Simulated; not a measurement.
**WC: changes ranked by their effect on the pressure**

```yaml
crystal:
  lattice:
    - [2.90050, 0.00000, 0.00000]
    - [-1.45025, 2.51191, 0.00000]
    - [0.00000, 0.00000, 2.82900]
  atoms:
    - { symbol: W, position: [0.00000, 0.00000, 0.00000] }
    - { symbol: C, position: [0.66667, 0.33333, 0.50000] }
```

Atom numbers follow the list: W1, C2.

The conventional cell has a = 2.901 Å, b = 2.901 Å, c = 2.829 Å, α = 90.00°, β = 90.00°, γ = 120.00°. Around W (atom 1) lie 6 C at 2.19 Å. Around C (atom 2) lie 6 W at 2.19 Å.

The geometry is COD entry 2102244, unchecked; take it as a test cell.

The calculation used DFT, PBE, all-electron LAPW, scalar-relativistic.

The runs use a Γ-centred 13×13×12 k mesh, Fermi–Dirac smearing of 0.05 eV, basis error target 1 meV/atom, no spin polarisation.

Spin–orbit coupling is off unless a change turns it on.

In this reference run the pressure is 8.5 GPa (positive in compression). Each change below is made alone, on the same k mesh, with fractional coordinates held unless an atom is moved; x, y and z are the Cartesian axes.

**Question.** One change shifts the pressure by +0.4 GPa. Which?
A. functional pbesol
B. volume scaled by 0.99
C. equal xy, yz and zx engineering shear strains of -1 %
D. functional r2scan
E. volume scaled by 0.98
F. atom 2 (C) moved by (0.0354, 0.0354, 0.0000) Å

**Answer.** F. The others give: functional r2scan, -4.1 GPa; volume scaled by 0.98, +8.8 GPa; equal xy, yz and zx engineering shear strains of -1 %, +0.1 GPa; functional pbesol, -9.2 GPa; volume scaled by 0.99, +4.3 GPa.

Time and hardware: 7 timed runs behind this (inputs of 2 atoms) took 34 s to 5.4 min of wall time each (median 65 s), on one thread of various Arm Neoverse and Intel Xeon processors. Launch command of the longest: `dft run input.yaml --threads 1 --pin off --max-ram 3072MiB --backend cpu --events-out ev --progress --plain --runs-dir out`. The hosts were shared, so the times are rough. The program was a development build.
